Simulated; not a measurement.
# Pb: the change of largest V_zz and pressure with volume scale

All results are calculated. Periodic Kohn-Sham DFT of a crystal at fixed atoms, scaled to volume_scale times the given cell; pressure positive in compression, energy less spherical unpolarised free atoms, largest_vzz the field gradient of largest size among the nuclei.

The cell before it is scaled or strained (space group P6_3/mmc, No. 194):
```
cell vectors (Å)
   3.4800     0.0000     0.0000
  -1.7400     3.0138     0.0000
   0.0000     0.0000     5.5900
atoms (fractions of the cell vectors)
Pb  0.33333  0.66667  0.25000
Pb  0.66667  0.33333  0.75000
```

Settings of every row: method frozen-core PAW; functional PBE; relativity scalar; k mesh 12x12x7; filling fermi-dirac; smearing width 0.05 eV; wave cutoff 420 eV; paw set soft_2.

Atom start moment: 0 on all atoms.

Limits: field gradient without spin-orbit coupling on heavy atoms; no gap: field gradients move with the k mesh; no spin-orbit coupling on heavy atoms.

```csv
row,volume scale,V (Å³/atom),largest V_zz (1e21 V/m^2),pressure (GPa)
1,0.94,27.555,0.082,8.051
2,0.96,28.141,-0.074,6.528
3,0.98,28.728,-0.322,5.175
4,0.99,29.021,-0.482,4.555
5,1,29.314,-0.661,3.971
6,1.01,29.607,?,?
7,1.04,30.487,-1.483,1.94
```

Question: what largest V_zz and pressure should row 6 give?

Worked fit of largest V_zz. Take t = volume scale − 0.98. The shown rows have t = -0.04, -0.02, 0, 0.01, 0.02, 0.06. Least squares give largest V_zz = −0.331 − 14.019 × t − 87.43 × t² 1e21 V/m^2; a straight line predicts inner rows, each left out in turn, worse (root mean square 0.087 against 0.015 1e21 V/m^2). The rows lie off it by -0.008, 0.012, 0.009, -0.002, -0.015, 0.004 (root mean square 0.0094 1e21 V/m^2), a smooth pattern that one more power would take up: the form is only approximate. The withheld row has t = 0.03, so the fit gives −0.331 − 14.019 × (0.03) − 87.43 × (0.03)² = -0.830 1e21 V/m^2.

The calculation gave -0.856 1e21 V/m^2. The fit lies 0.026 1e21 V/m^2 (3 % of the value, 1.7 % of the column's range) above it; its largest miss of a shown row is 0.015 1e21 V/m^2.

Worked fit of pressure. Take u = (V_r/V)^(2/3) − 1 with V_r = 28.875 Å³ an atom, which is twice the finite (Eulerian) strain; such expansions in the strain, on which the Birch-Murnaghan equation of state is built, carry the rest volume and the bulk modulus. The shown rows have u = 0.03169, 0.01731, 0.00341, -0.00336, -0.01001, -0.03557. Least squares give pressure = 4.8593 + 91.473 × u + 278.72 × u² + 406 × u³ GPa; a parabola predicts inner rows, each left out in turn, worse (root mean square 0.0042 against 0.00074 GPa). The rows lie off it by 0.000, 0.000, 0.001, 0.000, 0.000, 0.000. The withheld row has u = -0.01655, so the fit gives 4.8593 + 91.473 × (-0.01655) + 278.72 × (-0.01655)² + 406 × (-0.01655)³ = 3.420 GPa.

The calculation gave 3.419 GPa. The fit lies 0.001 GPa (0.016 % of the column's range) above it, one unit of the last digit.

Time and hardware: 7 timed runs behind this (inputs of 2 atoms) needed 1.9 to 8 s of wall time each (median 5.1 s), on one thread of Intel Xeon Platinum 8375C (Ice Lake), where recorded. Some hosts were shared with other jobs. The program was a development build.
